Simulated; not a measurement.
**Light or heavy electrons for an n-channel?**

Plane-wave DFT, PBE, scalar-relativistic PAW potentials, cutoff 420 eV, no spin-orbit coupling; no spin polarisation. Relaxed crystals whose conduction band edge is a single valley at Γ; masses by central differences along the Cartesian axes of the standard setting. A star marks a structure that wasn't matched here to a measured phase, so it may never have been made and needn't be stable; unstarred phases aren't always the most stable ones.

| crystal | gap (eV) | gap kind | m_x | m_y | m_z (mₑ) |
| --- | --- | --- | --- | --- | --- |
| InP (F-43m) | 0.44 | direct | 0.039 | 0.039 | 0.039 |
| TiO₂ (P4_2/mnm) | 1.86 | direct | 1.16 | 1.16 | 0.577 |
| GaPO₄ (P3_121) | 4.42 | indirect | 0.529 | 0.528 | 0.49 |
| ZnS (F-43m) | 2.02 | direct | 0.168 | 0.168 | 0.168 |
| AlN (P6_3mc) | 4.03 | direct | 0.296 | 0.296 | 0.282 |
| Ga₂AsP (R3m)* | 0.73 | direct | 0.0564 | 0.0564 | 0.0618 |

Problem. Take a film 7 nm thick, normal along z, current along x, at 300 K. Work out the injection velocity, the density-of-states capacitance and the confinement shift.

Solution. For a non-degenerate gas v_T = √(2k_BT/πm_x) = 5.38×10⁶ cm/s ÷ √(m_x/mₑ); one valley with both spins has C_Q = e²√(m_x m_y)/πħ² = 66.9 μF/cm² × √(m_x m_y)/mₑ; hard walls lift the first subband by ħ²π²/(2m_z t²) = 376 meV nm² ÷ (t² m_z/mₑ).
| crystal | v_T (10⁷ cm/s) | C_Q (μF/cm²) | shift (meV) |
| --- | --- | --- | --- |
| InP (F-43m) | 2.72 | 2.6 | 197 |
| TiO₂ (P4_2/mnm) | 0.50 | 77.6 | 13 |
| GaPO₄ (P3_121) | 0.74 | 35.4 | 16 |
| ZnS (F-43m) | 1.31 | 11.2 | 46 |
| AlN (P6_3mc) | 0.99 | 19.8 | 27 |
| Ga₂AsP (R3m)* | 2.27 | 3.8 | 124 |

Problem. With a gate oxide of 1 nm equivalent thickness (3.45 μF/cm²), which gives the most current per gate overdrive in the ballistic limit?

Solution. The gate capacitance is the series value C_G = 1/(1/C_ox + 1/C_Q), and the current goes as C_G v_T: Ga₂AsP (R3m)* 1.00, InP (F-43m) 0.99, ZnS (F-43m) 0.85, AlN (P6_3mc) 0.71, GaPO₄ (P3_121) 0.57, TiO₂ (P4_2/mnm) 0.40 (relative). For an isotropic mass C_G v_T peaks where C_Q = C_ox, at about 0.05 mₑ. This measure doesn't part those within 10 % of the top value: Ga₂AsP (R3m)*, InP (F-43m). C_Q is the degenerate value and v_T the non-degenerate one; at high drain bias only forward-going states fill, which halves C_Q, while degeneracy raises the velocity, so values within about 10 % of each other aren't ranked. Scattering and the charge centroid are left out, and so are side valleys, which confinement lifts less and can make the lowest. Members with gaps over 3 eV here are hard to dope and contact. In oxides whose conduction band is of d states, electrons tend to self-trap as polarons, and the band mass says little. Where the shift is under 25 meV (TiO₂ (P4_2/mnm), GaPO₄ (P3_121)) higher subbands (the second lies three shifts above the first) fill in part at 300 K, so C_Q is larger than given. Where the shift is over a third of the gap (InP (F-43m)) the band isn't parabolic that far up, so the true shift is smaller and the mass larger. Semilocal functionals give gaps too small and so, as a rule, masses too light.

Cost: about 19 core-minutes for the runs cited, on Arm Neoverse V1, Arm Neoverse V2, Intel Xeon Processor @ 2.70GHz (shared hosts).